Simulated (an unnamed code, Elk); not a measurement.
# Volume dependence in CdS by APW+lo

```xyz
4
Lattice="4.1348 0.0000 0.0000 -2.0674 3.5808 0.0000 0.0000 0.0000 6.7490" Properties=species:S:1:pos:R:3 pbc="T T T"
Cd    0.0000    2.3872    0.0000
Cd    2.0674    1.1936    3.3745
S     0.0000    2.3872    2.5984
S     2.0674    1.1936    5.9729
```

Atoms are numbered in the order listed.

The cell is COD entry 9008862, as deposited and not checked against the literature; nothing was relaxed. It differs from other determinations.

Method: DFT, PBE, all-electron APW+lo, Dirac cores, scalar-relativistic bands in Elk 11.2.3 with local patches.

Sampling and basis: a Γ-centred 7×7×4 k mesh, Fermi–Dirac smearing of 0.0272 eV, R·Kmax = 8 on the mean sphere radius, lmax = 10, no spin polarisation; local orbitals for empty d or f shells were added to the species files; the unnamed code's LAPW agrees with Elk's plain run of this crystal within 0.15 eV in the gap (where the two part, Elk's levels and gaps are left out).

Sphere radii are held at Cd 2.36, S 2.00 bohr in all runs.

```tsv
run	gap on the k mesh (eV)	sphere charge Cd1 (e)	sphere charge S3 (e)
V/V(cell) = 0.94	?	46.175	13.940
V/V(cell) = 0.96	1.31	46.158	13.927
V/V(cell) = 0.98	1.27	46.143	13.916
V/V(cell) = 0.99	1.24	46.135	13.910
V/V(cell) = 1	1.22	46.128	13.904
V/V(cell) = 1.01	1.20	46.121	13.899
V/V(cell) = 1.02	1.18	46.114	13.894
V/V(cell) = 1.04	?	46.101	13.884
V/V(cell) = 1.06	?	46.089	13.875
```

Question: Give the missing entry: row "V/V(cell) = 1.06", column "gap on the k mesh (eV)".

Answer: 1.09.

Question: Fill in "gap on the k mesh (eV)" for the row "V/V(cell) = 1.04".

Answer: 1.13.

Question: Give the missing entry: row "V/V(cell) = 0.94", column "gap on the k mesh (eV)".

Answer: 1.36.

Wall times with 4 atoms in the input: unnamed code, 99 s, on one thread of Arm Neoverse N1 or Arm Neoverse V1 (where recorded). Each time covers all that its run computed. Some hosts were shared, so the times are rough. The unnamed code was a development build.
